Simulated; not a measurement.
# BH6N: gradients and densities at the nuclei

What field gradients would nuclear probes meet in BH6N? The gradients are computed first, then checked by further runs. The cell is a computed entry of the Materials Project. Planned: a single point, then r2SCAN.

Method: DFT, PBE, plane-wave PAW, default files, scalar-relativistic, as far as a step names no other.

### Step 1. The starting structure

The structure is monoclinic, space group P2_1 (No. 4). The conventional cell has a = 4.512 Å, b = 5.503 Å, c = 4.701 Å, α = 90.00°, β = 92.14°, γ = 90.00°. Around B (site symmetry 1) lie 3 H at 1.22 Å. H (site symmetry 1) is surrounded by 1 N at 1.03 Å. H (site symmetry 1) is surrounded by 1 B at 1.22 Å. N (site symmetry 1) is surrounded by 3 H at 1.03 Å.

Structure file:

```cif
data_structure
_symmetry_space_group_name_H-M 'P2_1'
_symmetry_Int_Tables_number 4
_cell_length_a 4.5118
_cell_length_b 5.5033
_cell_length_c 4.7014
_cell_angle_alpha 90.000
_cell_angle_beta 92.142
_cell_angle_gamma 90.000
_cell_volume 116.65
loop_
_atom_site_label
_atom_site_type_symbol
_atom_site_symmetry_multiplicity
_atom_site_Wyckoff_symbol
_atom_site_fract_x
_atom_site_fract_y
_atom_site_fract_z
_atom_site_occupancy
B1 B 2 a 0.84407 0.12200 0.16003 1
H1 H 2 a 0.76581 0.36544 0.52796 1
H2 H 2 a 0.47774 0.35549 0.29887 1
H3 H 2 a 0.77414 0.51194 0.22409 1
H4 H 2 a 0.77573 0.13449 0.90762 1
H5 H 2 a 0.11250 0.13005 0.19109 1
H6 H 2 a 0.74562 0.93661 0.26273 1
N1 N 2 a 0.70635 0.35232 0.31447 1
```

### Step 2. Gradients at the starting positions

input.yaml reads:

```yaml
crystal:
  lattice:
    - [4.511786, 0.0, 0.0]
    - [0.0, 5.503327, 0.0]
    - [-0.175718, 0.0, 4.698122]
  atoms:
    - { symbol: B, position: [0.844066, 0.121996, 0.160034] }
    - { symbol: B, position: [0.155934, 0.621996, 0.839966] }
    - { symbol: H, position: [0.765808, 0.365439, 0.527956] }
    - { symbol: H, position: [0.234192, 0.865439, 0.472044] }
    - { symbol: H, position: [0.477742, 0.355489, 0.298868] }
    - { symbol: H, position: [0.522258, 0.855489, 0.701132] }
    - { symbol: H, position: [0.774135, 0.511937, 0.224089] }
    - { symbol: H, position: [0.225865, 0.011937, 0.775911] }
    - { symbol: H, position: [0.775731, 0.134492, 0.90762] }
    - { symbol: H, position: [0.224269, 0.634492, 0.09238] }
    - { symbol: H, position: [0.112498, 0.130054, 0.19109] }
    - { symbol: H, position: [0.887502, 0.630054, 0.80891] }
    - { symbol: H, position: [0.745623, 0.936612, 0.262727] }
    - { symbol: H, position: [0.254377, 0.436612, 0.737273] }
    - { symbol: "N", position: [0.706349, 0.352321, 0.314474] }
    - { symbol: "N", position: [0.293651, 0.852321, 0.685526] }
kpoints:
  mp_grid: { grid: [7, 6, 7] }
scf:
  occupations: { method: fermi_dirac, width: 0.05 }
hamiltonian:
  xc: pbe
  pseudopotentials: { kind: paw }
output:
  forces: true
  stress: true
  populations: true
  efg:
    quadrupole_moments_barn: { B: 0.04059, H: 0.00285783, "N": 0.02044 }
    contact_densities: true
```

Started as:

```
> dft run input.yaml --threads 1 --pin off --max-ram 2560MiB --backend cpu --events-out ev --progress --plain --runs-dir out
```

What it wrote:

```text
Warning: RAYON_NUM_THREADS=1 ignored (pool sized by the plan → 1); use --threads N
Engine: dft, x86_64-unknown-linux-gnu
Pseudopotentials: kind: paw
Pseudopotential: B, paw, valence charge 3, recommended cutoff 420 eV (normal), B.paw
Pseudopotential: H, paw, valence charge 1, recommended cutoff 420 eV (normal), H.paw
Pseudopotential: N, paw, valence charge 5, recommended cutoff 420 eV (normal), N.paw
Functional definition: PBE
  parameter kappa = 0.804
  parameter beta = 0.06672455060314922
  exchange = pbe_x(kappa = kappa, mu = beta*pi^2/3)
  correlation = pbe_c(beta = beta)
Crystal: 16 atoms, lattice volume = 116.654 Å³
Basis set: ecut = 420 eV, 2283 PW (Γ), exchange–correlation on 64×80×64 points (8 copies of the dense FFT grid, shifted against one another)
Bands: 30, of which v1, the nominal top of the filled ones, is band 14 counted from 1 (13 counted from 0)
Symmetry: 2 space group operations
Space group: P21 (ITA 4), of the structure as read, at distance tolerance 4.9e-5 Å
k-points: 100 of 294 (time reversal used)
Non-local potential: B, projectors of the file, l = 0: 2, l = 1: 2, l = 2: 1
Non-local potential: H, projectors of the file, l = 0: 2, l = 1: 1
Non-local potential: N, projectors of the file, l = 0: 2, l = 1: 2, l = 2: 1
PAW form: soft (Blöchl's): semilocal exchange-correlation on the pseudo side does not see the compensation charge
PAW one-centre angular grid: B, 110 points (default); XC on 64 Gauss nodes
PAW one-centre angular grid: H, 110 points (default); XC on 64 Gauss nodes
PAW one-centre angular grid: N, 110 points (default); XC on 64 Gauss nodes
Initial density: superposition of atomic densities (neutral atoms: chi_scale 0, normalization atom), corrected by the library's trained network
Initial wavefunctions: pseudopotential atomic-orbital guess
Functional: x = pbe(κ = 0.804, μ = 0.2195149727645171), c = pbe(β = 0.06672455060314922)
SCF iter   1: F=—  HF=-1274.563076 eV  |F-HF|=—  |Δ(HF+E_count)|=         —  Δρ=2.52e-3  dr2=4.77e-3  ethr=1.77e-3  ⟨swp⟩=6.3  Hψ=15593  notcnv=0  defer=156
preconditioner: auto → Resta (q_TF=auto, 2.151 Å⁻¹)  ε∞=2.2  [insulator: Δε(μ)=5.998 eV  Ē_g=16.323 eV  σ=0.050 eV  W_gap=1.00  n_scr=18 (ndim 8)  ℏωp=18.2 eV  f_vac=0.000  D(μ)=0.00/eV (n_scr^D=0)  ε∞_Penn≈2.2]
SCF iter   2: F=—  HF=-1274.563503 eV  |F-HF|=—  |Δ(HF+E_count)|=   4.26e-4  Δρ=1.15e-3  dr2=8.88e-4  ethr=1.70e-5  ⟨swp⟩=2.0  Hψ=4439  notcnv=0  defer=424
SCF iter   3: F=—  HF=-1274.563248 eV  |F-HF|=—  |Δ(HF+E_count)|=   2.54e-4  Δρ=2.90e-4  dr2=8.59e-5  ethr=3.17e-6  ⟨swp⟩=2.5  Hψ=3428  notcnv=0  defer=424
SCF iter   4: F=—  HF=-1274.563259 eV  |F-HF|=—  |Δ(HF+E_count)|=   1.11e-5  Δρ=8.08e-5  dr2=5.29e-6  ethr=3.07e-7  ⟨swp⟩=2.2  Hψ=3500  notcnv=0  defer=424
SCF iter   5: F=—  HF=-1274.563263 eV  |F-HF|=—  |Δ(HF+E_count)|=   3.56e-6  Δρ=2.08e-5  dr2=4.53e-7  ethr=1.89e-8  ⟨swp⟩=2.2  Hψ=3392  notcnv=0  defer=424
SCF iter   6: F=-1274.563263 eV  HF=-1274.563263 eV  |F-HF|=2.68e-8  |Δ(HF+E_count)|=   3.50e-7  Δρ=4.10e-6  dr2=1.32e-8  ethr=3.57e-10  ⟨swp⟩=10.9  Hψ=17667  notcnv=0
SCF 1 converged in 6 iterations: F = -1274.563263 eV  dr2 = 1.32e-8
SCF converged after 6 iterations
Free energy (F): -1274.563263 eV
Harris-Foulkes:  -1274.563263 eV  (|F-HF|=2.68e-8)
Internal energy: -1274.563263 eV  (E = F + TS)
E sigma→0 (E₀):  -1274.563263 eV
Fermi energy:    1.611103 eV
--- Per-component energies (eV) ---
  E_band       = -196.173856
  E_kinetic    = 530.695079
  E_local      = -1142.000257  (includes V_loc(G=0)·N_el)
  E_nonlocal   = 134.510406
  E_hartree    = 350.688581
  E_xc         = -291.607510
  E_vxc        = -366.894284  (∫ρ·V_xc dr)
  E_paw        = -420.185179  (= ΣΔE_a)
  E_vpaw       = -53.845865  (= ΣTr[D̂ρ^β])
  E_aug_tail   = -0.015386  (compensation charges beyond the density's cutoff)
  E_ewald      = -436.648997
  E_smearing   = -0.000000  (= −TS)
  E_closure    = -0.000000  (closes the sum)
  Σ components = -1274.563263   (vs F -1274.563263, Δ=0.00e0)
--- Forces (eV/Å), atoms counted from 1 ---
  atom   1  B     -0.14334791    -0.01954913     0.05229388
  atom   2  B      0.14334791    -0.01954913    -0.05229388
  atom   3  H      0.03692311    -0.05770149    -0.09105673
  atom   4  H     -0.03692311    -0.05770149     0.09105673
  atom   5  H      0.14642192    -0.06572773    -0.06285466
  atom   6  H     -0.14642192    -0.06572773     0.06285466
  atom   7  H      0.09353678     0.01015405    -0.11819270
  atom   8  H     -0.09353678     0.01015405     0.11819270
  atom   9  H     -0.03629555     0.01909547    -0.05410164
  atom  10  H      0.03629555     0.01909547     0.05410164
  atom  11  H      0.12862080     0.04871004     0.07685993
  atom  12  H     -0.12862080     0.04871004    -0.07685993
  atom  13  H     -0.02981224     0.03849204     0.06996931
  atom  14  H      0.02981224     0.03849204    -0.06996931
  atom  15  N     -0.12763475     0.02652585     0.08957981
  atom  16  N      0.12763475     0.02652585    -0.08957981
  max |Σ_I F_I| component: 1.82e-6 eV/Å
--- Stress (GPa, compression-positive) ---
        1.321439      -0.000000       0.095852
       -0.000000       1.264274      -0.000000
        0.095843      -0.000000       0.812530
  P = ⅓ Tr σ = 1.1327 GPa (11.327 kbar)
--- PAW observables at the nuclei: V_zz in 10²¹ V/m², potentials from the cell's mean, atoms counted from 1 ---
  atom   1  B  V_zz =    +1.575052   η = 0.0565   by run symmetry: allowed   C_q = +1.5459 MHz
            electrostatic potential = -318.355333 V   contact ρ = 486.089448 e/Å³
  atom   2  B  V_zz =    +1.575052   η = 0.0565   by run symmetry: allowed   C_q = +1.5459 MHz
            electrostatic potential = -318.355333 V   contact ρ = 486.089448 e/Å³
  atom   3  H  V_zz =    +3.101950   η = 0.0216   by run symmetry: allowed   C_q = +0.2144 MHz
            electrostatic potential = -32.694153 V   contact ρ = 3.082095 e/Å³
  atom   4  H  V_zz =    +3.101950   η = 0.0216   by run symmetry: allowed   C_q = +0.2144 MHz
            electrostatic potential = -32.694153 V   contact ρ = 3.082095 e/Å³
  atom   5  H  V_zz =    +3.152081   η = 0.0226   by run symmetry: allowed   C_q = +0.2178 MHz
            electrostatic potential = -32.680863 V   contact ρ = 3.094367 e/Å³
  atom   6  H  V_zz =    +3.152081   η = 0.0226   by run symmetry: allowed   C_q = +0.2178 MHz
            electrostatic potential = -32.680863 V   contact ρ = 3.094367 e/Å³
  atom   7  H  V_zz =    +3.212327   η = 0.0325   by run symmetry: allowed   C_q = +0.2220 MHz
            electrostatic potential = -32.731713 V   contact ρ = 3.109167 e/Å³
  atom   8  H  V_zz =    +3.212327   η = 0.0325   by run symmetry: allowed   C_q = +0.2220 MHz
            electrostatic potential = -32.731713 V   contact ρ = 3.109167 e/Å³
  atom   9  H  V_zz =    +1.865509   η = 0.0577   by run symmetry: allowed   C_q = +0.1289 MHz
            electrostatic potential = -37.359922 V   contact ρ = 3.219889 e/Å³
  atom  10  H  V_zz =    +1.865509   η = 0.0577   by run symmetry: allowed   C_q = +0.1289 MHz
            electrostatic potential = -37.359922 V   contact ρ = 3.219889 e/Å³
  atom  11  H  V_zz =    +1.865332   η = 0.0594   by run symmetry: allowed   C_q = +0.1289 MHz
            electrostatic potential = -37.278983 V   contact ρ = 3.226325 e/Å³
  atom  12  H  V_zz =    +1.865332   η = 0.0594   by run symmetry: allowed   C_q = +0.1289 MHz
            electrostatic potential = -37.278983 V   contact ρ = 3.226325 e/Å³
  atom  13  H  V_zz =    +1.835431   η = 0.0712   by run symmetry: allowed   C_q = +0.1268 MHz
            electrostatic potential = -37.392775 V   contact ρ = 3.200379 e/Å³
  atom  14  H  V_zz =    +1.835431   η = 0.0712   by run symmetry: allowed   C_q = +0.1268 MHz
            electrostatic potential = -37.392775 V   contact ρ = 3.200379 e/Å³
  atom  15  N  V_zz =    -2.641157   η = 0.0671   by run symmetry: allowed   C_q = -1.3054 MHz
            electrostatic potential = -504.671732 V   contact ρ = 1411.273374 e/Å³
  atom  16  N  V_zz =    -2.641157   η = 0.0671   by run symmetry: allowed   C_q = -1.3054 MHz
            electrostatic potential = -504.671732 V   contact ρ = 1411.273374 e/Å³
--- Band table (eV; the first three rows and the last of 100) ---
  k-point 0: bands = ["-17.9803", "-17.7913", "-7.9508", "-7.7883", "-7.6573", "-7.5070", "-7.3849", "-7.3515", "-4.9655", "-3.5679", "-2.5906", "-2.5417", "-1.4854", "-1.4229", "4.9127", "6.3198", "6.6181", "6.7418", "7.3589", "8.1333", "8.3564", "9.0225", "9.1984", "9.6486", "10.7559", "10.7986", "11.3122", "11.6100", "12.3910", "12.7691"]
  k-point 1: bands = ["-17.9700", "-17.7946", "-8.0497", "-7.8661", "-7.6548", "-7.5351", "-7.3799", "-7.2236", "-4.8723", "-3.5987", "-2.5572", "-2.5112", "-1.5491", "-1.4576", "4.8638", "6.2815", "6.4225", "7.2525", "7.5571", "7.9250", "8.2422", "9.0056", "9.3598", "9.6464", "10.6290", "10.9780", "11.4546", "11.6468", "12.2321", "12.9102"]
  k-point 2: bands = ["-17.9447", "-17.8046", "-8.3361", "-7.8213", "-7.6250", "-7.5518", "-7.3840", "-7.1588", "-4.6045", "-3.7067", "-2.5016", "-2.4078", "-1.7199", "-1.5434", "4.9042", "6.1322", "6.6491", "7.3065", "7.7396", "8.0054", "8.3566", "8.9496", "9.2262", "9.7869", "10.6804", "10.9493", "11.1557", "12.0623", "12.7593", "13.0634"]
  k-point 99: bands = ["-17.8538", "-17.8538", "-8.3084", "-8.3084", "-7.5977", "-7.5977", "-7.2663", "-7.2663", "-3.9991", "-3.9991", "-2.2312", "-2.2312", "-1.7775", "-1.7775", "5.8671", "5.8671", "6.5804", "6.5804", "7.3626", "7.3626", "8.5913", "8.5913", "9.6336", "9.6336", "10.9901", "10.9901", "12.6969", "12.6969", "13.4592", "13.4592"]
--- Löwdin populations: 16 sites ---
  site symbol       q [e]
     0      B      3.3861
     1      B      3.3861
     2      H      0.6650
     3      H      0.6650
     4      H      0.6667
     5      H      0.6667
     6      H      0.6599
     7      H      0.6599
     8      H      1.0242
     9      H      1.0242
    10      H      1.0254
    11      H      1.0254
    12      H      1.0218
    13      H      1.0218
    14      N      5.4102
    15      N      5.4102
  spilling = 0.010055 (of n_electrons = 28.000000)
```

Wall time 46 s (1 thread of AMD EPYC 7R43 (Zen 3), shared host); peak memory 0.66 GiB.

State: gap on the mesh 6.02 eV, largest force 0.172 eV/Å, pressure 1.1 GPa.

Like atoms gathered into sites:

| site | atoms | first shell | V_zz (10²¹ V/m²) | η | C_Q (MHz) |
| --- | --- | --- | --- | --- | --- |
| B | 1, 2 | 3 H at 1.22 Å, 1 N at 1.60 Å | 1.58 | 0.06 | 1.55 (¹¹B) |
| H3 | 3, 4 | 1 N at 1.03 Å | 3.10 | 0.02 | 0.214 (²H) |
| H5 | 5, 6 | 1 N at 1.03 Å | 3.15 | 0.02 | 0.218 (²H) |
| H7 | 7, 8 | 1 N at 1.03 Å | 3.21 | 0.03 | 0.222 (²H) |
| H9 | 9, 10 | 1 B at 1.22 Å; also 1 N at 2.29 Å | 1.87 | 0.06 | 0.129 (²H) |
| H11 | 11, 12 | 1 B at 1.22 Å; also 1 N at 2.30 Å | 1.87 | 0.06 | 0.129 (²H) |
| H13 | 13, 14 | 1 B at 1.22 Å; also 1 N at 2.31 Å | 1.84 | 0.07 | 0.127 (²H) |
| N | 15, 16 | 3 H at 1.03 Å, 1 B at 1.60 Å | -2.64 | 0.07 | -1.31 (¹⁴N) |

V_zz is the principal component of the electric field gradient with the largest magnitude, η = (V_xx − V_yy)/V_zz and C_Q = eQV_zz/h. Nuclear quadrupole moments: year-2017 set (Pyykkö).

Direction of the V_zz axis (Cartesian unit vector):

```
site  atom      x      y      z
   B     1  -0.42   0.78   0.46
  H3     3   0.22   0.05   0.97
  H5     5   1.00   0.00   0.07
  H7     7   0.32   0.85  -0.41
  H9     9   0.21  -0.04   0.98
 H11    11   0.99   0.03   0.12
 H13    13   0.37   0.84  -0.40
   N    15  -0.39   0.81   0.44
```

(Part 1 of 2 ends here.)
